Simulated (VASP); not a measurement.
W4C5: relaxation of the atoms with PBE

The system is W4C5, a slab with vacuum.

```xyz
9
Lattice="2.9005 0.0000 0.0000 -1.4503 2.5119 0.0000 0.0000 0.0000 26.3160" Properties=species:S:1:pos:R:3 pbc="T T T"
C     1.4503    0.8373    7.5000
C     1.4503    0.8373   10.3290
C     1.4503    0.8373   13.1580
C     1.4503    0.8373   15.9870
C     1.4503    0.8373   18.8160
W     0.0000    0.0000    8.9145
W     0.0000    0.0000   11.7435
W     0.0000    0.0000   14.5725
W     0.0000    0.0000   17.4015
```

The cell isn't the ideal one: the (0 0 1) slab of WC, cut from the database cell, not relaxed.

```yaml
Program: VASP 6.6.1
Task: relaxation of the atoms
Functional: PBE
Potentials_or_basis: VASP PAW PBE potentials, release 64 (C, W_sv)
Cutoff: 520 eV
k_mesh: 11 × 11 × 1
Occupations: gaussian, width 0.05 eV
Spin: no spin polarisation
Dipole_correction: yes
Atoms_held_fixed_from_0: "[0, 5, 1, 6]"
Further_INCAR_settings: ALGO = Normal; EDIFF = 1e-06; IBRION = 2; EDIFFG = -0.01; NSW = 60
```

| Quantity | Value |
| --- | --- |
| Energy gained by relaxing | 97.5 meV/atom |
| Ionic steps | 12 |
| Band gap on the k mesh | none (metal or under the smearing width) |

The path:
| step | energy change (eV) | largest force (eV/Å) | pressure (GPa) |
| --- | --- | --- | --- |
| 1 | 0.0000 | 5.8555 | 1.14 |
| 2 | -0.2279 | 6.2809 | 5.80 |
| 3 | -0.8286 | 5.7082 | 2.62 |
| 4 | -0.8285 | 5.7099 | 2.56 |
| 5 | -0.8672 | 5.6770 | 3.00 |
| 6 | -0.8674 | 5.6782 | 2.96 |
| 7 | -0.8768 | 5.7009 | 3.02 |
| 8 | -0.8769 | 5.6988 | 3.02 |
| 9 | -0.8776 | 5.7034 | 3.07 |
| 10 | -0.8776 | 5.7032 | 3.07 |
| 11 | -0.8776 | 5.7022 | 3.05 |
| 12 | -0.8777 | 5.7030 | 3.06 |

Final structure:
```yaml
crystal:
  lattice:
    - [2.90050, 0.00000, 0.00000]
    - [-1.45025, 2.51191, 0.00000]
    - [0.00000, 0.00000, 26.31600]
  atoms:
    - { symbol: C, position: [0.66667, 0.33333, 0.28500] }
    - { symbol: C, position: [0.66667, 0.33333, 0.39250] }
    - { symbol: C, position: [0.66667, 0.33333, 0.50053] }
    - { symbol: C, position: [0.66667, 0.33333, 0.60824] }
    - { symbol: C, position: [0.66667, 0.33333, 0.70885] }
    - { symbol: W, position: [0.00000, 0.00000, 0.33875] }
    - { symbol: W, position: [0.00000, 0.00000, 0.44625] }
    - { symbol: W, position: [0.00000, 0.00000, 0.55551] }
    - { symbol: W, position: [0.00000, 0.00000, 0.66653] }
```

Levels at points of the mesh, in eV from the Fermi level:
```csv
k point,band 35,band 36,band 37,band 38,band 39,band 40,band 41,band 42
"(0.00, 0.00, 0.00)",-1.24,-0.09,0.06,0.06,0.16,1.11,1.18,1.18
```

Wall time 31 min on 1 thread of Intel(R) Xeon(R) Platinum 8375C CPU @ 2.90GHz (Ice Lake), on a shared host, peak memory 0.39 GiB.

The run has no spin-orbit coupling, so splittings on W are missing.
